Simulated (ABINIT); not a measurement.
# AlAs in ABINIT: the effect of functional

Crystal: AlAs.

```
CELL_PARAMETERS angstrom
0.00000 2.83040 2.83040
2.83040 0.00000 2.83040
2.83040 2.83040 0.00000
ATOMIC_POSITIONS crystal
As 0.75000 0.75000 0.75000
Al 0.00000 0.00000 0.00000
```

Alike in all runs:

```yaml
Program: ABINIT 10.8.3 (patched build)
Task: band structure
Potentials_or_basis: JTH PAW PBE v2.0
Cutoff: 490 eV
k_mesh: 8 × 8 × 8
Occupations: fermi-dirac, width 0.05 eV
Spin: no spin polarisation
```

| functional | gap on the mesh (eV) | pressure (GPa) |
| --- | --- | --- |
| PBE | 1.44 | 2.6 |
| LDA | 1.35 | -0.9 |
| PBEsol | 1.32 | 0.7 |
| RPBE | 1.51 | 4.1 |
| BLYP | ? | ? |
| AM05 | 1.39 | 0.9 |
| r2SCAN | 1.80 | 0.5 |
| SCAN | 1.75 | 0.4 |
| revPBE | 1.49 | 3.7 |
| PW91 | 1.46 | 2.3 |
| WC | 1.32 | 0.6 |

Q: What does the run with functional BLYP give?

A: gap on the mesh 1.71 eV; pressure 4.8 GPa.

Caveats: the PAW data sets were made with another functional, which shifts forces and pressure a little (some runs).

Run times: 11 timed runs behind this (inputs of 2 atoms) took 46 s to 2.8 min of wall time each (median 49 s), on one thread of Arm Neoverse V1. For example: LDA band structure, 46 s; r2SCAN band structure, 2.8 min. This isn't a like-for-like benchmark. The hosts were shared with other jobs, which can slow a run.
